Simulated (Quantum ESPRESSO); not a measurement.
## TaRu: relaxation of cell and atoms with PBEsol+D3(BJ)

The system is TaRu.

```
Ta Ru
1.0
     3.05300    0.00000    0.00000
     0.00000    3.05300    0.00000
     0.00000    0.00000    3.38900
Ta Ru
1 1
Direct
  0.50000 0.50000 0.50000
  0.00000 0.00000 0.00000
```

- Program: Quantum ESPRESSO 7.5
- Task: relaxation of cell and atoms
- Functional: PBEsol
- Dispersion: D3(BJ)
- Potentials or basis: GBRV 1.5 PBEsol
- Cutoff: 762 eV
- Density cutoff: 6095 eV
- k mesh: 9 × 9 × 8
- Occupations: fermi-dirac, width 0.05 eV
- Spin: no spin polarisation
- ASE optimiser: BFGS
- Mixing beta: 0.5
- Most SCF iterations: 120
- SCF threshold: 4e-10 Ry

```
Relaxed volume                         : 15.18 Å³/atom
Relaxed cell                           : a = 3.011 Å, b = 3.011 Å, c = 3.349 Å, α = 90.00°, β = 90.00°, γ = 90.00°
Space group after relaxing (to 0.05 Å) : P4/mmm (No. 123)
Energy gained by relaxing              : 21.1 meV/atom
Ionic steps                            : 5
Pressure after relaxing                : -0.1 GPa
Band gap on the k mesh                 : none (metal or under the smearing width)
```

Stress tensor (GPa, compression positive):
```
-0.18  0.00  0.00
 0.00 -0.18  0.00
 0.00  0.00  0.15
```

The path:
| step | energy change (eV) | largest force (eV/Å) | pressure (GPa) | volume (Å³) |
| --- | --- | --- | --- | --- |
| 1 | 0.0000 | 0.0000 | -10.59 | 31.59 |
| 2 | -0.0338 | 0.0000 | -4.89 | 30.89 |
| 3 | -0.0421 | 0.0000 | 0.25 | 30.33 |
| 4 | -0.0421 | 0.0000 | 0.01 | 30.35 |
| 5 | -0.0421 | 0.0000 | -0.07 | 30.36 |

Final structure:
```cif
data_structure
_symmetry_space_group_name_H-M 'P 1'
_symmetry_Int_Tables_number 1
_cell_length_a 3.0107
_cell_length_b 3.0107
_cell_length_c 3.3493
_cell_angle_alpha 90.000
_cell_angle_beta 90.000
_cell_angle_gamma 90.000
_cell_volume 30.36
loop_
_atom_site_label
_atom_site_type_symbol
_atom_site_fract_x
_atom_site_fract_y
_atom_site_fract_z
_atom_site_occupancy
Ta1 Ta 0.50000 0.50000 0.50000 1
Ru1 Ru 0.00000 0.00000 0.00000 1
```

Levels at points of the mesh, in eV from the Fermi level:
| k point | band 10 | band 11 | band 12 | band 13 | band 14 | band 15 | band 16 | band 17 | band 18 | band 19 |
| --- | --- | --- | --- | --- | --- | --- | --- | --- | --- | --- |
| (0.00, 0.00, 0.00) | -6.23 | -5.98 | -2.52 | -2.52 | -1.59 | 0.41 | 1.85 | 4.55 | 4.67 | 4.67 |
| (0.00, 0.00, -0.50) | -5.01 | -4.17 | -2.73 | -1.93 | -1.93 | -0.88 | 0.03 | 0.81 | 0.81 | 3.17 |

Run time: 2.3 min on 2 MPI ranks on Arm Neoverse V1, with other jobs on the host, peak memory 0.38 GiB a rank.

Caveat: pairwise dispersion overbinds metals, which lowers pressure and volume. The run has no spin-orbit coupling, so splittings on Ta are missing.
